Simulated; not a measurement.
**VO₂**

Method: PBE+U (U_eff = 3.2 eV on V 3d), scalar-relativistic; collinear spin; PAW, 420 eV, 6×6×6 k-mesh, Gaussian smearing of 0.05 eV; PAW files: the program's generated set soft_2.

```
V O
1.0
     4.48264    0.00000    0.00000
     0.00000    4.48264    0.00000
     0.00000    0.00000    3.02469
V O
2 4
Cartesian
  0.0000 0.0000 0.0000
  2.2413 2.2413 1.5123
  1.3398 1.3398 0.0000
  0.9015 3.5812 1.5123
  3.1428 3.1428 0.0000
  3.5812 0.9015 1.5123
```

The chain of runs began from a measured cell (COD), expanded in volume. The relaxation kept the space group but changed the cell's proportions, one axis by 5 % at equal volume, so the results may not describe the measured structure. The database's entry of this formula in the relaxed cell's space group, P4_2/mnm, has axes of 4.555 × 4.555 × 2.853 Å and 9.86 Å³/atom (2018), the relaxed one 4.483 × 4.483 × 3.025 Å and 10.13.

The geometry is fixed. Moments are started on V in several ways. Signs follow the order of those atoms.

(1) Rank the starts by the energy at which they end, lowest first (meV/atom from the last run of the relaxation).
A. no spin polarisation
B. antiferromagnetic in the cell, signs +-
C. ferromagnetic

Answer:

(1) C (0.0), B (5.8), A (300.7).

```
                                  start  largest typed moment (μB)  ΔE (meV/atom)  gap on the mesh (eV)  P (GPa)  final spin moments (μB)
                          ferromagnetic                      0.95*            0.0                  0.88      0.0          V 0.86; O -0.06
                   no spin polarisation                       0.00          300.7                 metal     -5.0                     none
antiferromagnetic in the cell, signs +-                      1.00*            5.8                  1.26      0.0            V 0.81, -0.81
```

A star marks runs that didn't start from the typed moments alone: they went on from the state of an earlier run.

The program noted a lower state or an instability beside: antiferromagnetic in the cell, signs +-. The lower rows of the table may be what it saw.

One antiparallel order alone stands against the parallel one, so the ranking is far from complete.

The atoms aren't at rest in: no spin polarisation (forces up to 1.23 eV/Å), so relaxing would lower that row.

The row without spin polarisation prices the pairing of the open shell's electrons, in one of several fillings that the shell can take under U, not a magnetic ordering energy.

Only orders that fit these small cells were tried, so the real crystal's order may be another.

With a Hubbard U or exact exchange the result depends on the state in which the open shell ends, and a lower one can't be excluded. Site moments are of spin, integrated over atomic spheres.

Both spin-polarised solutions carry close to one unpaired electron per vanadium, as expected for V⁴⁺ with a single t2g electron, and both have a gap. Without spin polarisation the gap closes, and the negative pressure shows that this state favours a smaller cell, as expected when the d electrons are delocalised and contribute to metal-metal bonding. The wider gap of the antiparallel order probably reflects weaker hopping between vanadium sites of opposite spin, which narrows the bands.

The insulating ferromagnet disagrees with experiment: rutile VO₂ is a paramagnetic metal, and the insulating phase is monoclinic, with paired vanadium atoms and no local moments. The likely cause is the static treatment of correlation, in which U favours an integer filling of one t2g orbital; the long c axis, which weakens V-V overlap along the chains, probably assists. Both magnetic solutions keep the spins parallel within each chain, so their small energy difference concerns only the coupling between chains and says nothing about the singlet pairing that competes with magnetism in this oxide.

Timing: 5 of the runs behind this (inputs of 6 atoms) took 2.3 to 21 s of wall time each (median 4 s), on 4 threads of Arm Neoverse V2. For example: PBE+U single point (3 runs), 2.3 to 4 s each; PBE+U fixed-volume relaxation, 5.6 s. Launch command: `dft run input.yaml --threads 4 --pin off --max-ram 7168MiB --backend cpu --events-out ev --progress --plain --runs-dir out`. This isn't a like-for-like benchmark. The hosts were shared with other jobs. The program was a development build.
